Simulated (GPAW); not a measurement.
# Fe (P6_3/mmc) in GPAW: notebook, part 2 of 2

GPAW 26.7.0. Earlier steps stand in the parts before.

**4. Equation of state, vdW-DF2, collinear spin, ferromagnetic start**

The input, run.py:

```python
from ase.eos import EquationOfState
from ase.io import Trajectory, read
from ase.units import GPa
from gpaw import GPAW, PW

atoms = read('POSCAR')
atoms.set_initial_magnetic_moments([3.0, 3.0])

traj = Trajectory('eos.traj', 'w')
volumes, energies = [], []
for x in [0.94, 0.96, 0.98, 1.0, 1.02, 1.04, 1.06]:
    a = atoms.copy()
    a.set_cell(atoms.cell * x**(1 / 3), scale_atoms=True)
    calc = GPAW(mode=PW(600),
                xc={'name': 'vdW-DF2', 'backend': 'libvdwxc'},
                kpts={'size': (9, 9, 5), 'gamma': True},
                occupations={'name': 'fermi-dirac', 'width': 0.05},
                nbands=19,
                convergence={'density': 1e-05, 'energy': 1e-05},
                maxiter=150,
                txt=f'eos-{x:.2f}.txt')
    a.calc = calc
    energies.append(a.get_potential_energy(force_consistent=True))
    volumes.append(a.get_volume())
    calc.write(f'eos-{x:.2f}.gpw')
    traj.write(a)
    print(f'{x:.2f} {volumes[-1]:10.4f} A^3 {energies[-1]:14.6f} eV', flush=True)

v0, e0, B = EquationOfState(volumes, energies, eos='birchmurnaghan').fit()
print(f'V0 = {v0:.4f} A^3, E0 = {e0:.6f} eV, B0 = {B / GPa:.2f} GPa')
```

The input, POSCAR:

```
Fe
1.0
    2.4341575853      0.0000000000      0.0000000000
   -1.2170787927      2.1080423057      0.0000000000
    0.0000000000      0.0000000000      3.8419344700
Fe
2
Direct
    0.6666666667      0.3333333333      0.7500000000
    0.3333333333      0.6666666667      0.2500000000
```

Potentials or basis: GPAW PAW data sets (gpaw-data 1.2.1), pw.

Started as:

```console
OMP_NUM_THREADS=1 python run.py
```

Log:

```text
__  _  _
 | _ |_)|_||  |
 |__||  | ||/\| - 26.7.0

Input parameters:
  mode=PW(ecut=600.0),
  convergence={'density': 1e-05, 'energy': 1e-05},
  kpts=MonkhorstPack(size=(9, 9, 5), gamma=True),
  maxiter=150,
  nbands=19,
  occupations=Occupations(name='fermi-dirac', width=0.05),
  xc=XC(name='vdW-DF2', backend='libvdwxc')

Diagonalizing LCAO Hamiltonian
Converting LCAO to pw mode

          Fe

        Fe

Atoms  # Å, Bohr magnetons
|   | symbol |         x |        y |        z |    initial magnetic moments |
|---|--------|-----------|----------|----------|-----------------------------|
| 0 |     Fe |  1.200630 | 0.693184 | 2.842508 | ( 0.0000,  0.0000,  3.0000) |
| 1 |     Fe | -0.000000 | 1.386368 | 0.947503 | ( 0.0000,  0.0000,  3.0000) |

Unit cell  # Å
| periodic |         x |        y |        z |  lengths |     angles |
|----------|-----------|----------|----------|----------|------------|
|      yes |  2.401260 | 0.000000 | 0.000000 | 2.401260 |  90.000000 |
|      yes | -1.200630 | 2.079552 | 0.000000 | 2.401260 |  90.000000 |
|      yes |  0.000000 | 0.000000 | 3.790010 | 3.790010 | 120.000000 |

Number of symmetries: 12
Symmetry operations  # r_c * U_cc + t_c -> r_c
|    | kind |            matrix            |
|----|------|------------------------------|
|  0 |  σ   |  1, 1, 0,  0,-1, 0,  0, 0, 1 |
|  1 |  S6  |  1, 1, 0, -1, 0, 0,  0, 0,-1 |
|  2 |  E   |  1, 0, 0,  0, 1, 0,  0, 0, 1 |
|  3 |  C2  |  1, 0, 0, -1,-1, 0,  0, 0,-1 |
|  4 |  C2  |  0, 1, 0,  1, 0, 0,  0, 0,-1 |
|  5 |  C3  |  0, 1, 0, -1,-1, 0,  0, 0, 1 |
|  6 |  S6  |  0,-1, 0,  1, 1, 0,  0, 0,-1 |
|  7 |  σ   |  0,-1, 0, -1, 0, 0,  0, 0, 1 |
|  8 |  σ   | -1, 0, 0,  1, 1, 0,  0, 0, 1 |
|  9 |  i   | -1, 0, 0,  0,-1, 0,  0, 0,-1 |
| 10 |  C3  | -1,-1, 0,  1, 0, 0,  0, 0, 1 |
| 11 |  C2  | -1,-1, 0,  0, 1, 0,  0, 0,-1 |

BZ-sampling:
  Number of BZ points: 405
  Number of IBZ points: 50

  Monkhorst-Pack size: [9, 9, 5]
  Monkhorst-Pack shift: [0, 0, 0]

K-points  # in reciprocal-cell coordinates
|     |                                coordinates |     weight |
|-----|--------------------------------------------|------------|
|   0 | (  0.00000000,   0.00000000,   0.00000000) | 0.00246914 |
|   1 | (  0.00000000,   0.00000000,   0.20000000) | 0.00493827 |
|   2 | (  0.00000000,   0.00000000,   0.40000000) | 0.00493827 |
|   3 | (  0.11111111,   0.00000000,  -0.40000000) | 0.01481481 |
|   4 | (  0.11111111,   0.00000000,  -0.20000000) | 0.01481481 |
|   5 | (  0.11111111,   0.00000000,   0.00000000) | 0.01481481 |
|   6 | (  0.11111111,   0.00000000,   0.20000000) | 0.01481481 |
|   7 | (  0.11111111,   0.00000000,   0.40000000) | 0.01481481 |
|   8 | (  0.22222222,  -0.11111111,   0.00000000) | 0.01481481 |
|   9 | (  0.22222222,  -0.11111111,   0.20000000) | 0.02962963 |
| ... |                                            |            |
|  49 | (  0.44444444,   0.44444444,   0.40000000) | 0.02962963 |

Plane wave coefficients: 651
Cutoff: 600.0 eV

Spin-components: 2 (collinear spins)
Bands:           19
Projectors:      12
Spin-degeneracy: 1
Datatype:        complex128

Parallelization:
  kpt:    1
  domain: 1
  band:   1

Density:
  Valence electrons: 16.0
  Components: 2
  Grid points: [14 14 24]
  Charge: 0.0  # |e|

Potential:
  Grid points: [14 14 24]

species:
  Fe:
    name:    Iron
    Z:       26.0
    valence: 8
    core:    18
    charge:  0.0  # [|e|]
    compensation charges:
      type: gauss
      rc: 0.33  # [Å]
      lmax: 2
    cutoffs:
      filter: 2.06  # [Å]
      core: 2.67  # [Å]
    projectors
    | kind |    occ | energy [eV] | rcut [Å] |
    |------|--------|-------------|----------|
    |   4s |  2.000 |      -5.291 |    1.164 |
    |   4p |  0.000 |      -1.326 |    1.058 |
    |   3d |  6.000 |      -7.505 |    1.058 |
    |    s |        |      21.920 |    1.164 |
    |    p |        |      25.885 |    1.058 |
    |    d |        |      19.706 |    1.058 |

    Using partial waves for Fe as LCAO basis

Reference energy: -69238.909200  # eV

eigensolver:
  PPCG
  Converge bands: occupied
  niter=2

density mixing:
  MSR1-Mixer
  Pratt-step length: 0.05
  Maximum mixing coefficient: 0.75
  Old densities: 10
  SVD Regularization: 0.005
  Good broyden scale: 1.0
  Trust region scale: 1.0
  Backstep threshold: 4.0
  History deletion threshold: 6.0
  Fourier metric: weight=20.0, sigma=0.015

occupation numbers:
  Fermi-Dirac:
    width: 0.0500  # eV

poisson solver:
  ecut: 4800.0  # eV

xc functional:
  name: vdW-DF2 with libvdwxc
  Mode: serial
  Semilocal: GGA_X_RPW86+LDA_C_PW with 2 nearest neighbor stencil
  Local blocksize: 28 x 28 x 48
  PAW datasets: PBE

convergence criteria:
- Maximum integral of absolute [dens]ity change: 1e-05 electrons / valence electron
- Maximum [total energy] change in last 3 cyles: 1e-05 eV / valence electron
- Maximum integral of absolute [eigenst]ate change: 4e-08 eV^2 / valence electron
maximum number of iterations: 150

SCF iterations
|iter     | |      energy | eigst |  dens |  magmom |
|---------|-|-------------|-------|-------|---------|
|iter:   1| | -121.724903 | +0.19 |       |  +6.0106|
|iter:   2| | -121.732060 | -1.94 | -0.75 |  +5.8894|
|iter:   3| | -122.251259 | -1.92 | -0.77 |  +3.6731|
|iter:   4| | -122.682065 | -2.04 | -0.87 |  +0.7763|
|iter:   5| | -122.782617 | -2.14 | -1.19 |  -0.7751|
|iter:   6| | -122.786946 | -2.32 | -1.15 |  +0.7645|
|iter:   7| | -122.831795 | -2.28 | -1.39 |  -0.4784|
|iter:   8| | -122.841247 | -3.51 | -1.61 |  -0.0246|
|iter:   9| | -122.841670 | -4.23 | -2.55 |  -0.0445|
|iter:  10| | -122.841729 | -5.27 | -2.57 |  +0.0182|
|iter:  11| | -122.841756c| -5.69 | -3.13 |  -0.0006|
|iter:  12| | -122.841757c| -7.18 | -4.00 |  +0.0005|
|iter:  13| | -122.841757c| -8.23c| -4.56 |  +0.0000|
|iter:  14| | -122.841757c| -8.91c| -5.42c|  +0.0000|

Converged in 14 steps
Energy contributions relative to reference atoms: (reference = -69238.909200)

Energy contributions:
  Kinetic:          40.279437
  Coulomb:         -34.633467
  Zero:              0.057821
  External:          0.000000
  Xc:             -128.537723
  Entropy:          -0.015651
  Spinorbit:         0.000000
  ----------------------------
  Free energy:    -122.849583
  Extrapolated:   -122.841757

dipole moment: (-0.000012, -0.000020, -0.000037)  # |e|*Ang

Total magnetic moment: (0.000000, 0.000000, 0.000020)

Local magnetic moments
|        x |        y |        z |
|----------|----------|----------|
| 0.000000 | 0.000000 | 0.000005 |  # Fe   0
| 0.000000 | 0.000000 | 0.000005 |  # Fe   1

Fermi level: 13.105
Eigenvalues  # (at kpt = [0.000, 0.000, 0.000])
| band index |      eig [eV] | occ [0-1] |      eig [eV] | occ [0-1] |
|------------|---------------|-----------|---------------|-----------|
|          0 |         3.869 |     1.000 |         3.869 |     1.000 |
|          1 |         7.751 |     1.000 |         7.751 |     1.000 |
|          2 |        11.205 |     1.000 |        11.205 |     1.000 |
|          3 |        11.205 |     1.000 |        11.205 |     1.000 |
|          4 |        11.384 |     1.000 |        11.384 |     1.000 |
|          5 |        11.724 |     1.000 |        11.724 |     1.000 |
[... 9 lines left out ...]
|         15 |        39.772 |     0.000 |        39.772 |     0.000 |
|         16 |        39.772 |     0.000 |        39.782 |     0.000 |
|        ... |               |           |               |           |
|         18 |        40.006 |     0.000 |        40.161 |     0.000 |

No gap
No difference between direct/indirect transitions
# Writing to eos-0.96.gpw (mode='')
```

What came out:

| Item | Value |
| --- | --- |
| Equilibrium volume | 11.16 Å³/atom (rough: see the caveat) |
| Bulk modulus at fixed shape and positions | 216 GPa (rough) |

Energy against volume, from the lowest point:
```
volume (Å³/atom)  energy (meV/atom)
           9.266             276.97
           9.463             205.29
           9.660             145.25
           9.857              95.69
          10.054              55.62
          10.251              24.10
          10.448               0.00
```

Caveat: the minimum lies near or beyond the end of the volumes run; the cell was scaled at fixed shape and fractional positions, which overstates the stiffness of a crystal with free parameters, most of all of layers and chains; the PAW data sets were made with another functional, which shifts forces and pressure a little.
